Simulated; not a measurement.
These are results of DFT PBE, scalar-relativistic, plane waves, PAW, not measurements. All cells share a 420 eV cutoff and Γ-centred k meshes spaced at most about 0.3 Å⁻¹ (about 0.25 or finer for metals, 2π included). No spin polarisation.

These are static total energies at zero pressure.

Compare these two cells of SbAs, each relaxed at this level.

A.

```xyz
2
Lattice="2.0518 1.1846 3.6750 -2.0518 1.1846 3.6750 0.0000 -2.3692 3.6750" Properties=species:S:1:pos:R:3 pbc="T T T"
Sb    0.0000    0.0000    8.4850
As    0.0000    0.0000    2.5400
```

B.

```xyz
2
Lattice="3.5805 0.0000 0.0000 0.0000 3.5805 0.0000 0.0000 0.0000 3.5805" Properties=species:S:1:pos:R:3 pbc="T T T"
Sb    0.0000    0.0000    0.0000
As    1.7902    1.7902    1.7902
```

Question: Which form is favoured at zero pressure, and by what margin per atom?

Answer: A is lower, by 0.33 eV/atom. A has space group R3m (No. 160), 26.8 Å³/atom and no gap on its mesh; B has the caesium chloride type, space group Pm-3m (No. 221), 23.0 Å³/atom and no gap. Counting As atoms around Sb (those within 1.25 times the shortest such distance or 1.15 times the sum of covalent radii; a plus sign parts nearer from farther groups; the shortest distance is added where it is long for a bond), A has Sb 3+3 and B has Sb 8 from 3.1 Å. The lower one is the more open, so pressure narrows the difference. In A, Sb is surrounded by 3 As at 2.75 Å and 3 As at 3.28 Å; As is surrounded by 3 Sb at 2.75 Å and 3 Sb at 3.28 Å. In B, Sb has 8 As at 3.10 Å and 6 Sb at 3.58 Å; around As lie 8 Sb at 3.10 Å and 6 As at 3.58 Å. Origin: A, reached from a Materials Project cell, among other starts; B, invented.

These runs have no spin–orbit coupling, which can matter for Sb. The zero gap of R3m, Pm-3m may come from the functional, which often closes small gaps. Cells relaxed within their symmetry can be saddle points.
